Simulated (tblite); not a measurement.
**GFN2-xTB (tblite) on ZrO2 (Cubic zirconia): a test of settings**

Aim: start from a run with usual settings and see what each changed setting does to the results.

The COD entry's cell or inner coordinates are ideal or old and differ from later refinements, so a difference from it is no clean test against experiment.

Computed with tblite 0.8.0 (GFN2-xTB (tblite), atoms fixed, no spin polarisation, unless a step's input says otherwise).

## 1. The structure to begin with

It takes space group Fm-3m (No. 225, cubic). The conventional cell has a = 5.089 Å, b = 5.089 Å, c = 5.089 Å, α = 90.00°, β = 90.00°, γ = 90.00°. Around Zr (site symmetry m-3m) lie 8 O at 2.20 Å. O (site symmetry -43m) has 4 Zr at 2.20 Å in its first shell of neighbours.

Coordinates:

```cif
data_structure
_symmetry_space_group_name_H-M 'Fm-3m'
_symmetry_Int_Tables_number 225
_cell_length_a 5.0894
_cell_length_b 5.0894
_cell_length_c 5.0894
_cell_angle_alpha 90.000
_cell_angle_beta 90.000
_cell_angle_gamma 90.000
_cell_volume 131.83
loop_
_atom_site_label
_atom_site_type_symbol
_atom_site_symmetry_multiplicity
_atom_site_Wyckoff_symbol
_atom_site_fract_x
_atom_site_fract_y
_atom_site_fract_z
_atom_site_occupancy
Zr1 Zr 4 a 0.00000 0.00000 0.00000 1
O1 O 8 c 0.25000 0.75000 0.75000 1
```

## 2. The reference run

File run.py:

```python
import json
from ase import Atoms
from ase.build import make_supercell
from ase.units import Bohr, GPa, Hartree
from tblite.interface import Calculator

atoms = Atoms(['Zr', 'O', 'O'],
              cell=[[0.0, 2.54471362, 2.54471362], [2.54471362, 0.0, 2.54471362], [2.54471362, 2.54471362, 0.0]],
              scaled_positions=[[0.0, 0.0, 0.0], [0.25, 0.25, 0.25], [0.75, 0.75, 0.75]],
              pbc=True)
cluster = make_supercell(atoms, [[-2, 2, 2], [2, -2, 2], [2, 2, -2]])
calc = Calculator('GFN2-xTB', cluster.numbers, cluster.positions / Bohr, lattice=cluster.cell[:] / Bohr, periodic=cluster.pbc)
calc.set('temperature', 0.02 / Hartree)
calc.set('max-iter', 150)
res = calc.singlepoint()
levels = res.get('orbital-energies') * Hartree
nv = round(res.get('orbital-occupations').sum() / 2)
cells = len(cluster) // len(atoms)
out = {'energy_per_cell': res.get('energy') * Hartree / cells, 'homo': levels[nv - 1], 'lumo': levels[nv],
       'stress': (-res.get('virial') * Hartree / cluster.get_volume() / GPa).tolist(), 'charges': res.get('charges')[:len(atoms)].tolist(), 'electrons': 2 * nv / cells}
json.dump(out, open('results.json', 'w'))
for key, value in out.items():
    print(key, value)
```

Run with:

```console
> python run.py
```

What it wrote:

```text
------------------------------------------------------------
  cycle        total energy    energy error   density error
------------------------------------------------------------
      1     -284.1544044167  -2.8466361E+02   5.5028877E-01
      2     -142.0065431899   1.4214786E+02   1.2584609E+00
      3     -293.7035261357  -1.5169698E+02   4.1293986E-01
      4     -310.5901964473  -1.6886670E+01   1.1109357E-01
      5     -311.8536710664  -1.2634746E+00   1.9503770E-02
      6     -311.8645127409  -1.0841674E-02   1.2342891E-02
      7     -311.8839259854  -1.9413245E-02   2.9468669E-04
      8     -311.8837571750   1.6881042E-04   1.1566801E-03
      9     -311.8836843591   7.2815927E-05   1.4178187E-03
     10     -311.8839173485  -2.3298944E-04   3.9880161E-04
     11     -311.8839333262  -1.5977673E-05   1.7984040E-04
     12     -311.8839373408  -4.0146733E-06   2.3014930E-05
     13     -311.8839374075  -6.6639359E-08   1.1388669E-06
------------------------------------------------------------

 total:                                  13.141 sec
energy_per_cell -265.2123192373351
homo -13.2930671714949
lumo -12.909082281318122
stress [[12.556165434913341, -2.0511493324178138e-06, -2.0511490372080284e-06], [-2.0511493321680564e-06, 12.556165434910202, -2.051149229325912e-06], [-2.0511490367322466e-06, -2.051149229479669e-06, 12.556165434915176]]
charges [0.8665900209698728, -0.4332944310207121, -0.4332905222620387]
electrons 16.0
```

It took 14 s on 1 thread of Arm Neoverse V1, shared host; peak memory 0.13 GiB.

Gap 0.38 eV; pressure 12.6 GPa. The 96 atoms of the cluster fold only a few k-points onto the zone centre, so gap and energy may not be converged in the cluster's size.

## 3. Change: method = IPEA1-xTB

run.py, as its differences from that of step 2:

```diff
@@ -11,3 +11,3 @@
 cluster = make_supercell(atoms, [[-2, 2, 2], [2, -2, 2], [2, 2, -2]])
-calc = Calculator('GFN2-xTB', cluster.numbers, cluster.positions / Bohr, lattice=cluster.cell[:] / Bohr, periodic=cluster.pbc)
+calc = Calculator('IPEA1-xTB', cluster.numbers, cluster.positions / Bohr, lattice=cluster.cell[:] / Bohr, periodic=cluster.pbc)
 calc.set('temperature', 0.02 / Hartree)
```

Run with:

```console
> python run.py
```

What it wrote:

```text
------------------------------------------------------------
  cycle        total energy    energy error   density error
------------------------------------------------------------
      1     -321.9861829108  -3.2198163E+02   1.2113565E+00
      2     -236.6863681662   8.5299815E+01   1.9450639E+00
      3     -332.1634846890  -9.5477117E+01   8.1987787E-01
      4     -358.5800115531  -2.6416527E+01   2.4814134E-01
      5     -359.3365015166  -7.5648996E-01   2.1042507E-01
      6     -361.3738671358  -2.0373656E+00   3.4413481E-02
      7     -361.4311397853  -5.7272649E-02   4.6027992E-04
      8     -361.4311298238   9.9615536E-06   8.0691234E-04
      9     -361.4311354372  -5.6134011E-06   5.0110761E-04
     10     -361.4311469199  -1.1482770E-05   1.3488403E-05
     11     -361.4311469216  -1.6565309E-09   9.2225776E-06
------------------------------------------------------------

 total:                                   7.948 sec
energy_per_cell -307.34507687854614
homo -13.990281323395942
lumo -11.584109173367624
stress [[-32.76093467172541, -2.7826321306152393e-11, -1.27620894791141e-11], [-2.7826415634949015e-11, -32.76093467181664, -7.73428078952933e-12], [-1.276145052961816e-11, -7.734769594376135e-12, -32.760934671711766]]
charges [0.7253901730152634, -0.3626950866690716, -0.36269508628407865]
electrons 16.0
```

Run time: 8.7 s. Hardware: 1 thread of Arm Neoverse V1, shared host; peak memory 0.14 GiB.

Totals of another method or basis aren't compared here.

## 4. Change: mixer-damping = 0.7

run.py, as its differences from that of step 3:

```diff
@@ -11,5 +11,6 @@
 cluster = make_supercell(atoms, [[-2, 2, 2], [2, -2, 2], [2, 2, -2]])
-calc = Calculator('IPEA1-xTB', cluster.numbers, cluster.positions / Bohr, lattice=cluster.cell[:] / Bohr, periodic=cluster.pbc)
+calc = Calculator('GFN2-xTB', cluster.numbers, cluster.positions / Bohr, lattice=cluster.cell[:] / Bohr, periodic=cluster.pbc)
 calc.set('temperature', 0.02 / Hartree)
 calc.set('max-iter', 150)
+calc.set('mixer-damping', 0.7)
 res = calc.singlepoint()
```

Run with:

```console
> python run.py
```

What it wrote:

```text
------------------------------------------------------------
  cycle        total energy    energy error   density error
------------------------------------------------------------
      1     -284.1544044167  -2.8466361E+02   5.5028877E-01
      2      6.598470086279   2.9075287E+02   1.9350339E+00
      3     -296.9157005406  -3.0351417E+02   3.6905482E-01
      4     -308.5450787955  -1.1629378E+01   1.6626280E-01
      5     -311.7659898420  -3.2209110E+00   3.0303925E-02
      6     -311.8810287728  -1.1503893E-01   4.7729495E-03
      7     -311.8834222762  -2.3935034E-03   1.5636700E-03
      8     -311.8838836887  -4.6141253E-04   6.4108064E-04
      9     -311.8839368859  -5.3197136E-05   6.2139911E-05
     10     -311.8839371434  -2.5757600E-07   4.4587716E-05
     11     -311.8839373492  -2.0578062E-07   2.1153021E-05
     12     -311.8839374071  -5.7886609E-08   1.9695718E-06
------------------------------------------------------------

 total:                                  13.118 sec
energy_per_cell -265.2123192370038
homo -13.293067566649123
lumo -12.909097618840223
stress [[12.556034352370787, -2.0511071437651235e-06, -2.051108777453207e-06], [-2.0511071444013494e-06, 12.556034352370935, -2.0511073742105025e-06], [-2.051108777211944e-06, -2.0511073740931037e-06, 12.556034352371316]]
charges [0.8665743823658295, -0.4332889736225951, -0.43328161340899696]
electrons 16.0
```

Wall time 14 s (1 thread of Arm Neoverse V1, shared host); peak memory 0.13 GiB.

Against the reference run the gap moves by 0.00 eV and the energy by 0.0 meV/atom.

## 5. Change: accuracy = 0.01

run.py, as its differences from that of step 4:

```diff
@@ -14,3 +14,3 @@
 calc.set('max-iter', 150)
-calc.set('mixer-damping', 0.7)
+calc.set('accuracy', 0.01)
 res = calc.singlepoint()
```

Run with:

```console
> python run.py
```

What it wrote:

```text
------------------------------------------------------------
  cycle        total energy    energy error   density error
------------------------------------------------------------
      1     -284.1544044167  -2.8466361E+02   5.5028877E-01
      2     -142.0065431899   1.4214786E+02   1.2584609E+00
      3     -293.7035261357  -1.5169698E+02   4.1293986E-01
      4     -310.5901964473  -1.6886670E+01   1.1109357E-01
      5     -311.8536710664  -1.2634746E+00   1.9503770E-02
      6     -311.8645127409  -1.0841674E-02   1.2342891E-02
      7     -311.8839259854  -1.9413245E-02   2.9468669E-04
      8     -311.8837571750   1.6881042E-04   1.1566801E-03
      9     -311.8836843591   7.2815927E-05   1.4178187E-03
     10     -311.8839173485  -2.3298944E-04   3.9880161E-04
     11     -311.8839333262  -1.5977673E-05   1.7984040E-04
     12     -311.8839373408  -4.0146733E-06   2.3014930E-05
     13     -311.8839374075  -6.6639359E-08   1.1388669E-06
     14     -311.8839374076  -1.5995738E-10   1.5115672E-07
------------------------------------------------------------

 total:                                  13.213 sec
energy_per_cell -265.2123192374709
homo -13.29306767068271
lumo -12.909089977748385
stress [[12.55610006724131, -2.0511108018782985e-06, -2.051108739388547e-06], [-2.0511108015738583e-06, 12.556100067243188, -2.0511100402213875e-06], [-2.0511087400581485e-06, -2.0511100403699875e-06, 12.556100067239788]]
charges [0.8665852632155749, -0.43329183683594685, -0.43328794702028506]
electrons 16.0
```

Run time: 14 s. Hardware: 1 thread of Arm Neoverse V1, shared host; peak memory 0.13 GiB.

Against the reference run the gap moves by 0.00 eV and the energy by 0.0 meV/atom.

## 6. Change: charge = -2.0

run.py, as its differences from that of step 5:

```diff
@@ -11,6 +11,5 @@
 cluster = make_supercell(atoms, [[-2, 2, 2], [2, -2, 2], [2, 2, -2]])
-calc = Calculator('GFN2-xTB', cluster.numbers, cluster.positions / Bohr, lattice=cluster.cell[:] / Bohr, periodic=cluster.pbc)
+calc = Calculator('GFN2-xTB', cluster.numbers, cluster.positions / Bohr, lattice=cluster.cell[:] / Bohr, charge=-2.0, periodic=cluster.pbc)
 calc.set('temperature', 0.02 / Hartree)
 calc.set('max-iter', 150)
-calc.set('accuracy', 0.01)
 res = calc.singlepoint()
```

Run with:

```console
> python run.py
```

What it wrote:

```text
------------------------------------------------------------
  cycle        total energy    energy error   density error
------------------------------------------------------------
      1     -284.8940926822  -2.8540330E+02   5.5018339E-01
      2     -147.3360418945   1.3755805E+02   1.2368466E+00
      3     -295.4300256562  -1.4809398E+02   4.0691615E-01
      4     -312.1128336096  -1.6682808E+01   8.4601175E-02
      5     -312.4158830980  -3.0304949E-01   5.7376639E-02
      6     -312.5124941721  -9.6611074E-02   3.5404996E-02
      7     -312.7375168534  -2.2502268E-01   1.9784314E-02
      8     -312.7522373232  -1.4720470E-02   1.7004746E-02
      9     -312.7621361642  -9.8988411E-03   1.4283375E-02
     10     -312.7753370942  -1.3200930E-02   1.0870421E-02
     11     -312.7820010029  -6.6639086E-03   8.1500249E-03
     12     -312.7887826759  -6.7816730E-03   3.5605305E-03
     13     -312.7902991102  -1.5164343E-03   8.8402119E-04
     14     -312.7903598988  -6.0788558E-05   4.7656049E-04
     15     -312.7903643817  -4.4828967E-06   4.3524032E-04
     16     -312.7903520104   1.2371276E-05   5.3146762E-04
     17     -312.7902987619   5.3248497E-05   8.1778029E-04
     18     -312.7903651688  -6.6406924E-05   3.8515981E-04
     19     -312.7903808966  -1.5727724E-05   1.4829006E-04
     20     -312.7903839897  -3.0931353E-06   3.5708088E-05
     21     -312.7903833969   5.9277255E-07   7.3326339E-05
     22     -312.7903831775   2.1941418E-07   8.1421229E-05
     23     -312.7903836331  -4.5557846E-07   6.1800151E-05
     24     -312.7903839756  -3.4252838E-07   3.3507810E-05
     25     -312.7903840922  -1.1657147E-07   1.4471077E-05
------------------------------------------------------------

 total:                                  14.004 sec
energy_per_cell -265.98312144508714
homo -11.64201277926263
lumo -11.642012779224268
stress [[12.953791804610209, -2.205893893931198e-06, -2.205893104997848e-06], [-2.2058938939260837e-06, 12.953791804227095, -2.2058949853939023e-06], [-2.205893105047777e-06, -2.2058949857074985e-06, 12.953791804324329]]
charges [0.8567759745301003, -0.4596370041956863, -0.45963690878953933]
electrons 16.0625
```

Run time: 15 s. Hardware: 1 thread of Arm Neoverse V1, shared host; peak memory 0.13 GiB.

A charged periodic cell is another system, so nothing is compared.

## 7. Change: cluster = 1x1x1

run.py, as its differences from that of step 6:

```diff
@@ -10,4 +10,4 @@
               pbc=True)
-cluster = make_supercell(atoms, [[-2, 2, 2], [2, -2, 2], [2, 2, -2]])
-calc = Calculator('GFN2-xTB', cluster.numbers, cluster.positions / Bohr, lattice=cluster.cell[:] / Bohr, charge=-2.0, periodic=cluster.pbc)
+cluster = make_supercell(atoms, [[-1, 1, 1], [1, -1, 1], [1, 1, -1]])
+calc = Calculator('GFN2-xTB', cluster.numbers, cluster.positions / Bohr, lattice=cluster.cell[:] / Bohr, periodic=cluster.pbc)
 calc.set('temperature', 0.02 / Hartree)
```

Run with:

```console
> python run.py
```

What it wrote:

```text
------------------------------------------------------------
  cycle        total energy    energy error   density error
------------------------------------------------------------
      1     -34.76235430782  -3.4826005E+01   5.7087730E-01
      2     -17.01338191537   1.7748972E+01   1.2836538E+00
      3     -36.05623466574  -1.9042853E+01   4.2516786E-01
      4     -38.44669902885  -2.3904644E+00   6.0705626E-02
      5     -38.47602839953  -2.9329371E-02   2.0840124E-02
      6     -38.48058307856  -4.5546790E-03   1.4966534E-03
      7     -38.48061314643  -3.0067872E-05   3.2378912E-04
      8     -38.48061251603   6.3039715E-07   3.7338681E-04
      9     -38.48061426967  -1.7536344E-06   1.7598046E-04
     10     -38.48061476537  -4.9570652E-07   6.0049533E-06
------------------------------------------------------------

 total:                                   1.578 sec
energy_per_cell -261.7777157088806
homo -12.964988916451963
lumo -12.769873740337259
stress [[24.4532593988136, -5.556526726001159e-06, -5.556530868075766e-06], [-5.5565267277925875e-06, 24.453259398822183, -5.556533008204165e-06], [-5.556530868799957e-06, -5.556533006322092e-06, 24.45325939879523]]
charges [0.9328287493114232, -0.4664228079941952, -0.46641793100529183]
electrons 16.0
```

Run time: 2.2 s. Hardware: 1 thread of Arm Neoverse V1, shared host; peak memory 0.088 GiB.

Against the reference run the gap moves by -0.19 eV and the energy by +1144.9 meV/atom. One cell at the zone centre alone can't describe the crystal.

## 8. Results

| change | ends | gap (eV) | energy (meV/atom) | pressure (GPa) | time |
| --- | --- | --- | --- | --- | --- |
| none | converged | 0.38 | 0 | 12.6 | 14 s |
| method = IPEA1-xTB | converged | +2.02 | – | -45.3 | 8.7 s |
| mixer-damping = 0.7 | converged | 0.00 | 0.0 | 0.0 | 14 s |
| accuracy = 0.01 | converged | 0.00 | 0.0 | 0.0 | 14 s |
| charge = -2.0 | converged | – | – | – | 15 s |
| cluster = 1x1x1 | converged | -0.19 | +1144.9 | +11.9 | 2.2 s |

The first row holds values, the others changes from it. Keys are the program's: temperature in eV (tblite) or K (CP2K), cutoffs in Ry, CUTOFP in Å. Among the numerical settings, cluster = 1x1x1 moves the energy most (+1144.9 meV/atom). The runs test settings. The reference's gap and pressure are those of this cheap level and cell, not checked here against a higher level, and such methods can miss a gap or a metal outright.
